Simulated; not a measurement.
The system is MnSe.

```
Se Mn
1.0
     0.00000    2.73429    2.73429
     2.73429    0.00000    2.73429
     2.73429    2.73429    0.00000
Se Mn
1 1
Direct
  0.50000 0.50000 0.50000
  0.00000 0.00000 0.00000
```

The cell is a database's computed one.

Program: an electronic-structure code. Alike in all runs: potentials or basis built-in PAW; cell as given; cutoff (eV) 420; smearing fermi-dirac 0.05 eV.

**Question.** Order these runs on this cell by their pressure, lowest first.
A. level PBE; spin collinear, ferromagnetic start; fixed moment (μB) 1.0; k mesh 7 × 7 × 7
B. level LDA; spin collinear, ferromagnetic start; k mesh 8 × 8 × 8; points for each segment of the path 14
C. level PBE; spin collinear, program default start; fixed moment (μB) 0.0; k mesh 7 × 7 × 7
D. level LDA+U; spin collinear, ferromagnetic start; U Mn d U = 2 eV; k mesh 8 × 8 × 8; points for each segment of the path 14; hubbard projectors ortho-atomic (the default); double counting fll (the default)
E. level LDA+U; spin collinear, ferromagnetic start; U Mn d U = 1 eV; k mesh 8 × 8 × 8; points for each segment of the path 14; hubbard projectors ortho-atomic (the default); double counting fll (the default)

**Answer.** C (-18.2 GPa), A (-12.8 GPa), B (-9.2 GPa), E (-6.7 GPa), D (-4.4 GPa).

Caveats: a cell with one magnetic atom can't hold antiferromagnetic order, which such compounds often take (some runs); the PAW data sets come from PBE, with cores solved anew for the run's functional, which leaves a small shift of forces and pressure (some runs); the magnetic or orbital state may not be the lowest (some runs); the total moment is fixed, so each spin has its own Fermi level (some runs); the thresholds are loose for stress (some runs).

Wall time of the runs with 2 atoms in the input: PBE single point (2 runs), 1.1 to 2.9 s each; LDA+U band structure (2 runs), 6.2 to 6.8 s each; LDA band structure, 7 s. They ran on 2 threads of Arm Neoverse V1. Launch command: `dft run input.yaml --threads 2 --pin off --max-ram 5632MiB --backend cpu --events-out ev --progress --plain --runs-dir out`. The times give a sense of scale, and aren't a controlled comparison. The hosts were shared with other jobs. The program was a development build.
